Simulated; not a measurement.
## BAs — ⁷⁵As NMR of the central transition

Cell: a Materials Project structure (computed, not necessarily an observed phase), taken as it stands.

```xyz
4
Lattice="3.3909 0.0000 0.0000 -1.6955 2.9366 0.0000 0.0000 0.0000 5.6095" Properties=species:S:1:pos:R:3 pbc="T T T"
B     0.0000    1.9578    2.1018
B     1.6955    0.9789    4.9065
As    0.0000    1.9578    0.0018
As    1.6955    0.9789    2.8066
```

Atom numbers follow the list; atoms alike are taken as one site, whose name carries the number of the first.

The numbers come from a DFT calculation (PBE, plane waves and PAW (field gradients read without the response of the frozen cores, which leaves them typically 4 to 6 % off), scalar-relativistic, 420 eV cutoff, Γ-centred 9×9×5 k-points, Fermi–Dirac smearing 0.02 eV).

⁷⁵As has I = 3/2 and Q = 311.0 mb (Pyykkö 2018); at 18.8 T its Larmor frequency is ν₀ = 137.5 MHz. Only the quadrupole interaction is simulated: positions count from each site's isotropic chemical shift, and J coupling is left out, as are shift anisotropy and dipolar coupling, which fast spinning averages.

Simulated pattern of one As site (fast magic-angle spinning, Gaussian broadening 0.6 kHz):

```csv
offset (kHz),height
-36.39,0
-35.54,0
-34.68,3
-33.83,4
-32.97,4
-32.12,4
-31.26,4
-30.41,5
-29.55,5
-28.70,5
-27.84,5
-26.99,5
-26.13,5
-25.28,5
-24.42,5
-23.57,6
-22.71,7
-21.86,70
-21.00,67
-20.15,46
-19.30,40
-18.44,35
-17.59,34
-16.73,32
-15.88,32
-15.02,31
-14.17,31
-13.31,31
-12.46,32
-11.60,33
-10.75,34
-9.89,35
-9.04,38
-8.18,42
-7.33,48
-6.47,60
-5.62,100
-4.76,66
-3.91,0
-3.05,0
```

(1) Which |C_Q| and η does the pattern imply?

Answers

(1) The pattern spans 29.9 kHz before broadening and its centre of gravity is at -14.0 kHz, which fixes P_Q; the places of the horns and steps fix η. That gives P_Q = 8.76 MHz, |C_Q| = 8.76 MHz and η = 0.00. The sign of C_Q can't be read from the pattern.

An axis of threefold or higher order runs through As, so V_zz lies along it and η is zero.

Time and hardware: the run behind this (4 atoms in its input) took 2.6 s (wall time) on one thread of AMD EPYC 9R14 (Zen 4), with a peak memory of 0.4 GiB. Command: `dft run input.yaml --threads 1 --pin off --max-ram 3072MiB --backend cpu --events-out ev --progress --plain --runs-dir out`. The host was shared, and the program was a development build.
